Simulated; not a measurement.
# Zr$_{2}$O: do energies and stresses tell the same story?

All numbers below come from an electronic-structure code, DFT r2SCAN, scalar-relativistic, plane waves, PAW.

Plane waves to 500 eV, a k mesh through Γ of 6×6×4 on the computed 18-atom cell and Gaussian smearing (0.10 eV); no spin polarisation.

Relaxed cell: P312, a = 5.653 Å, b = 5.653 Å, c = 10.420 Å, α = 90.00°, β = 90.00°, γ = 120.00°, 18 atoms in the primitive cell. Whether it is the stable form of this composition wasn't checked.

Energies at zero smearing and pressures from the stress tensor, at volumes with shape and atoms relaxed:
```csv
V (Å³/atom),E − E(first) (meV/atom),P (GPa)
14.099,0.00,27.04
14.580,-68.22,18.68
15.060,-113.18,11.50
15.541,-138.17,5.34
16.022,-146.00,0.04
16.502,-139.09,-4.50
16.983,-119.54,-8.40
17.624,-76.92,-12.73
```

**Question.** Check P = −dE/dV between neighbouring volumes, and get the bulk modulus from the pressures alone.

**Answer.** With 1 eV/Å³ = 160.2 GPa:
```json
{"middle V (Å³/atom)": "14.339", "−ΔE/ΔV (GPa)": "22.741", "mean P (GPa)": "22.859"}
{"middle V (Å³/atom)": "14.820", "−ΔE/ΔV (GPa)": "14.988", "mean P (GPa)": "15.093"}
{"middle V (Å³/atom)": "15.301", "−ΔE/ΔV (GPa)": "8.327", "mean P (GPa)": "8.421"}
{"middle V (Å³/atom)": "15.781", "−ΔE/ΔV (GPa)": "2.610", "mean P (GPa)": "2.691"}
{"middle V (Å³/atom)": "16.262", "−ΔE/ΔV (GPa)": "-2.302", "mean P (GPa)": "-2.229"}
{"middle V (Å³/atom)": "16.743", "−ΔE/ΔV (GPa)": "-6.517", "mean P (GPa)": "-6.450"}
{"middle V (Å³/atom)": "17.303", "−ΔE/ΔV (GPa)": "-10.655", "mean P (GPa)": "-10.565"}
```

The two differ by 0.12 GPa at most. The mean of two end pressures misses the average over a step by about ΔV² P″/12, up to 0.10 GPa here; with that taken off 0.02 GPa remains. Around V = 16.022 Å³/atom, the two neighbours give B = −V ΔP/ΔV = 16.022 × 9.84 / 0.961 = 164.0 GPa, against B0 = 163.0 GPa from the Birch–Murnaghan fit of the energies.

Cost: 9 runs of about 68 core-minutes in all, on Oxide Virtual Turin-like Processor (Zen 5) (shared hosts).